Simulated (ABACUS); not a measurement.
The system is Al2Os.

```xyz
3
Lattice="-1.5777 1.5777 4.1513 1.5777 -1.5777 4.1513 1.5777 1.5777 -4.1513" Properties=species:S:1:pos:R:3 pbc="T T T"
Os    0.0000    0.0000    0.0000
Al    0.0000    0.0000    5.4907
Al    0.0000    0.0000    2.8118
```

The cell comes from a database or a generator and needn't be the stable form of this composition.

* Program: ABACUS 3.10.1
* Task: single point
* Functional: PBE
* Potentials or basis: PseudoDojo NC SR 0.4.1 PBE standard
* Cutoff: 1007 eV
* Density cutoff: 4027 eV
* Basis: plane waves
* k mesh: 12 × 12 × 12
* Occupations: fermi-dirac, width 0.05 eV
* Spin: no spin polarisation

On this cell: pressure 4.2 GPa; largest force 0.112 eV/Å; band gap on the k mesh 0.37 eV, indirect (least direct gap 1.27 eV).

The same run follows on a disturbed copy (atoms moved at random, drawn with an rms of 0.05 Å):

```
CELL_PARAMETERS angstrom
-1.57766 1.57766 4.15127
1.57766 -1.57766 4.15127
1.57766 1.57766 -4.15127
ATOMIC_POSITIONS crystal
Os 0.99331 0.99481 0.00652
Al 0.65423 0.66117 0.99911
Al 0.33698 0.34193 0.00684
```

Q: What changes?

A: The energy moves by +5.5 meV/atom; pressure 4.5 GPa; largest force 0.552 eV/Å; band gap on the k mesh 0.36 eV, indirect (least direct gap 1.26 eV).

Forces on the atoms (eV/Å):
```
Os   0.022 -0.119  0.538
Al   0.046  0.145 -0.108
Al  -0.068 -0.026 -0.431
```

Stress tensor (GPa, compression positive):
```
 4.60  0.01  0.01
 0.01  4.59 -0.08
 0.01 -0.08  4.36
```

Caveats: there are fewer bands than atomic start orbitals, so a level may be missed at k points of high symmetry; spin-orbit coupling is left out, which moves the levels of the heavy elements.

A k mesh can miss the band edges.

Time and hardware: of two timed runs behind this (PBE single point; inputs of 3 atoms), the shorter took 44 s of wall time and the longer 4.8 min, on 4 MPI ranks of Intel Xeon Platinum 8488C (Sapphire Rapids). Launch command: `OMP_NUM_THREADS=1 mpirun -np 4 abacus > log`. The hosts were shared, so the times are rough.
